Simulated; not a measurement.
A run of the program is set up as follows.

The input input.yaml:

```yaml
crystal:
  lattice:
    - [2.0327141219, 1.1735880455, 3.7165943]
    - [-2.0327141219, 1.1735880455, 3.7165943]
    - [0.0, -2.3471760909, 3.7165943]
  atoms:
    - { symbol: Sb, position: [0.77090159, 0.77090159, 0.77090159] }
    - { symbol: As, position: [0.22910041, 0.22910041, 0.22910041] }
hamiltonian:
  xc: pbe
  pseudopotentials: { kind: paw }
  dispersion: d3bjatm
kpoints:
  mp_grid: { grid: [8, 8, 8] }
scf:
  occupations: { method: fermi_dirac, width: 0.05 }
output:
  forces: true
  stress: true
  eigenvalues: true
relax:
  f_tol: 0.01
  max_steps: 40
  cell: { stress_tol: 0.05 }
```

Potentials or basis: built-in PAW.

Command:

```bash
$ dft run input.yaml --threads 2 --pin off --max-ram 5632MiB --backend cpu --events-out ev --progress --plain --runs-dir out
```

Q: Predict the space group after relaxing (to 0.05 Å).

A: R3m (No. 160).

Q: Predict the relaxed volume.

A: 25.20 Å³/atom.

Q: Estimate the relaxed cell.

A: a = 4.233 Å, b = 4.233 Å, c = 4.233 Å, α = 57.39°, β = 57.39°, γ = 57.39°.

Q: Predict the band gap on the k mesh.

A: None (metal or under the smearing width).

Step by step:
| step | energy change (eV) | largest force (eV/Å) | volume (Å³) |
| --- | --- | --- | --- |
| 1 | 0.0000 | 0.1625 | 53.20 |
| 2 | -0.0114 | 0.1314 | 49.11 |
| 3 | -0.0241 | 0.0422 | 50.50 |
| 4 | -0.0257 | 0.0288 | 50.49 |
| 5 | -0.0258 | 0.0022 | 50.40 |
| 6 | -0.0253 | 0.0022 | 50.40 |

Caveat: the plane-wave basis is chosen anew once the cell has moved, so the energies of steps on either side of that aren't comparable; pairwise dispersion overbinds metals, which lowers pressure and volume. The run has no spin-orbit coupling, so splittings on Sb are missing.

Time and hardware: the run behind this (2 atoms in its input) took 20 s of wall time on 2 threads of Arm Neoverse V2, with a peak memory of 0.4 GiB. The host was shared, so the time is rough. The program was a development build.
